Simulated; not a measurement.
## TiAu: the effect of functional

TiAu:

```
Au Ti
1.0
     2.92551    0.00000    0.00000
    -1.46276    2.53357    0.00000
     0.00000    0.00000    4.46105
Au Ti
1 1
Direct
  0.33333 0.66667 0.50000
  0.00000 0.00000 0.00000
```

Measurements of this composition are mostly on another form, of space group No. 51.

The cell isn't the ideal one: volume scaled by 0.94.

Alike in all runs:

* Program: an electronic-structure code
* Task: single point
* Potentials or basis: built-in PAW
* k mesh: 10 × 10 × 6
* Occupations: fermi-dirac, width 0.05 eV
* Spin: no spin polarisation

```csv
functional,cutoff,pressure (GPa)
LDA,420 eV (not typed: the program's choice for these potentials),-3.6
PBEsol,420 eV (not typed: the program's choice for these potentials),?
r2SCAN,500 eV (not typed: the program's choice for these potentials),5.3
```

Q: What does the run with functional PBEsol give?

A: Pressure 1.0 GPa.

Caveats: the PAW data sets come from PBE, with cores solved anew for the run's functional, which leaves a small shift of forces and pressure.

Runs at the PBE level aren't shown here.

Wall-clock times with 2 atoms in the input: LDA single point, 3.2 s; PBEsol single point, 3.3 s; r2SCAN single point, 7.4 s. They ran on 2 threads of Intel Xeon at 2.5 GHz (Skylake/Cascade Lake). The times give a sense of scale, and aren't a controlled comparison. The hosts were shared, so the times are rough. The program was a development build.
